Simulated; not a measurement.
A 5-atom cell of ZnO2H2 (P-3m1) from a materials database, relaxed with r2SCAN+rVV10 in a plane-wave code: space group P-3m1 (No. 164), trigonal; conventional cell a = 3.174 Å, c = 4.524 Å, 7.90 Å³ an atom. Around Zn lie 6 O at 2.10 Å; around H lie 1 O at 0.96 Å; around O lie 1 H at 0.96 Å and 3 Zn at 2.10 Å. The primitive cell holds 5 atoms in 39.48 Å³. The values are computed, spin-unpolarised, and not measurements.

Computed values: PBE gives a gap of 2.61 eV and PBE0 (25 % exact exchange) 5.29 eV; one over PBE's mean ε∞ is 0.297. HSE06 (6×6×4) gives a least gap of 4.56 eV and a least direct gap of 4.89 eV.

**What is the density?** The cell holds 1 Zn, 2 H, 2 O: M = 1×65.380 + 2×1.008 + 2×15.999 = 99.39 u in V = 39.48 Å³. ρ = 1.66054 × M/V = 1.66054 × 99.39/39.48 = 4.180 g/cm³, for the static r2SCAN+rVV10 lattice.

**Taking the gap as linear in the share of unscreened exchange, estimate the gap of the hybrid whose share is 1/ε∞.** The slope is (5.29 − 2.61)/0.25 = 10.72 eV per unit share, so E_g ≈ 2.61 + 10.72 × 0.297 = 5.79 eV. The run with that share gives 5.80 eV (6×6×4 mesh), +0.01 eV from the straight line.

**At what wavelength does absorption set in by HSE06, excitons left aside?** λ = 1239.84 eV nm/E: 272 nm for the least gap, where it needs phonons and is weak, and 254 nm for direct transitions. That lies in the ultraviolet, so by this gap the crystal is transparent to visible light.

The meshes of the hybrids are coarse, so their gaps aren't converged to the digits shown.

Cost: 8 timed runs behind this (inputs of 5 atoms) took 13 s to 2.7 min of wall time each (median 1.7 min), on 4 threads of Intel Xeon at 2.5 GHz (Skylake/Cascade Lake). Among them: PBE band structure, 15 s; r2SCAN+rVV10 relaxation, 1.9 min; HSE06 single point, 2.4 min; PBE0 single point, 2.7 min. This isn't a like-for-like benchmark. The hosts were shared, so the times are rough. The program was a development build.
